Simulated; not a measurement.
## Relaxing Ti5As3

Method: DFT PBE, scalar-relativistic, plane waves, PAW. Cutoff 420 eV, Γ-centred k mesh, Gaussian smearing, no spin polarisation in the final step.

This is the end of a relaxation of cell and atoms.

```
CELL_PARAMETERS angstrom
9.82580 0.00000 0.00000
0.00000 7.78423 0.00000
0.00000 0.00000 6.75410
ATOMIC_POSITIONS crystal
Ti 0.06063 0.05256 0.80222
Ti 0.56063 0.44744 0.69778
Ti 0.93937 0.55256 0.19778
Ti 0.43937 0.94744 0.30222
Ti 0.93937 0.94744 0.19778
Ti 0.43937 0.55256 0.30222
Ti 0.06063 0.44744 0.80222
Ti 0.56063 0.05256 0.69778
Ti 0.23099 0.25000 0.17160
Ti 0.73099 0.25000 0.32840
Ti 0.76901 0.75000 0.82840
Ti 0.26901 0.75000 0.67160
Ti 0.00240 0.25000 0.47178
Ti 0.50240 0.25000 0.02822
Ti 0.99760 0.75000 0.52822
Ti 0.49760 0.75000 0.97178
Ti 0.29028 0.25000 0.66006
Ti 0.79028 0.25000 0.83994
Ti 0.70972 0.75000 0.33994
Ti 0.20972 0.75000 0.16006
As 0.48015 0.25000 0.41453
As 0.98015 0.25000 0.08547
As 0.51985 0.75000 0.58547
As 0.01985 0.75000 0.91453
As 0.32499 0.00953 0.92936
As 0.82499 0.49047 0.57064
As 0.67501 0.50953 0.07064
As 0.17501 0.99047 0.42936
As 0.67501 0.99047 0.07064
As 0.17501 0.50953 0.42936
As 0.32499 0.49047 0.92936
As 0.82499 0.00953 0.57064
```

Formation energies are uncorrected and refer to the elements' standard structures at the same level.

(1) What space group does it have?

(2) What is its formation energy per atom?

(3) Is it a metal?

## Answers

(1) Pnma (No. 62). Conventional cell: a = 9.826 Å, b = 7.784 Å, c = 6.754 Å. Around Ti on Wyckoff site d (8 atoms of the primitive cell) lie 2 As at 2.51–2.58 Å, 3 As at 2.76–2.81 Å and 1 Ti at 2.77 Å (next Ti at 2.89 Å); Ti on Wyckoff site c (4 atoms of the primitive cell) has 5 As at 2.53–2.72 Å and 1 Ti at 2.84 Å (next As at 2.95 Å); Ti on Wyckoff site c (4 atoms of the primitive cell) has 5 As at 2.62–2.65 Å, 3 Ti at 2.77–2.84 Å and 5 Ti at 3.03–3.24 Å; around Ti on Wyckoff site c (4 atoms of the primitive cell) lie 3 As at 2.50–2.63 Å and 2 As at 2.79 Å (next Ti at 2.89 Å).

(2) -0.89 eV/atom.

(3) Yes, bands cross the Fermi level on the 4×6×6 mesh.

The final run used a 4×6×6 mesh on its 32-atom cell and 0.10 eV smearing. For metals, differences of a few meV/atom aren't resolved.

Cost: 2 runs of about 61 core-minutes in all, on Arm Neoverse V2 (shared hosts).